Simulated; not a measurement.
**Point defect: Al on a N site in AlN**

Theory: DFT PBE, scalar-relativistic, plane waves, PAW. Run with 420 eV cutoff, 2×2×2 k-mesh, shifted by half a step, Gaussian smearing of 0.01 eV, collinear spin in charge -1 alone.

Host crystal, relaxed:

```
CELL_PARAMETERS angstrom
0.00000 2.20159 2.20159
2.20159 0.00000 2.20159
2.20159 2.20159 0.00000
ATOMIC_POSITIONS crystal
Al 0.00000 0.00000 0.00000
N 0.75000 0.75000 0.75000
```

Supercell of 32 atoms, rows in host cell vectors: 1 -3 1; -3 1 1; 1 1 -3. Atoms relax at the host's cell from a start displaced at random by 0.05 Å near the defect, so other minima may exist. The cell is small, so energies carry finite-size errors of tenths of an eV. The host's Kohn–Sham gap is 3.31 eV. Atoms are taken from and returned to the elements' standard states. Charged cells are corrected for image charges with the computed static dielectric tensor (mean 8.7) and aligned with the host's potential at far atoms (alignment terms reach 0.87 eV; the program doubts the alignment in some charges, where it is up to 0.87 eV). No band-filling term is added, and the Fermi level counts from the host's valence band top.

Defect: Al on a N site set at (0.750, 0.750, 0.750) of the host cell. Before relaxation its nearest neighbours are 4 Al at 1.91 Å.

```json
{"charge": "0", "E_f at the valence band top (eV)": "11.41", "over the neutral state (eV)": "0.00", "moment (μB)": "0.00", "largest move (Å)": "0.40", "atoms near the site": "4 Al at 2.29 Å"}
{"charge": "-1", "E_f at the valence band top (eV)": "14.20", "over the neutral state (eV)": "2.79", "moment (μB)": "1.00", "largest move (Å)": "0.36", "atoms near the site": "4 Al at 2.26 Å"}
{"charge": "-2", "E_f at the valence band top (eV)": "17.73", "over the neutral state (eV)": "6.32", "moment (μB)": "0.00", "largest move (Å)": "0.33", "atoms near the site": "3 Al at 2.23 Å, 1 Al at 2.24 Å"}
```

Among the charges computed the stable one is 0 at the valence band top, changing to -1 at 2.79 eV. In charge -2 the extra carrier would gain by moving to a band edge of the host, so it isn't bound in the gap. In charge 0 the cell has partly filled bands: a level of the defect may be part filled, the carrier may sit in the host's bands, or levels may cross between the k points, so transitions that involve it are doubtful.

Time and hardware: 6 of the runs behind this took 1.1 to 84 s of wall time each (median 14 s), on 1 to 4 threads of AMD EPYC 9R45 (Zen 5) or Arm Neoverse V1 (where recorded). Of these: PBE single point, 1.1 s on 4 threads; PBE relaxation (3 runs), 24 to 84 s each on 4 threads. Launch command of the longest: `dft run input.yaml --threads 4 --pin off --max-ram 10240MiB --backend cpu --events-out ev --progress --plain --runs-dir out`. The times give a sense of scale, and aren't a controlled comparison. Some machines were shared with other jobs. The program was a development build.
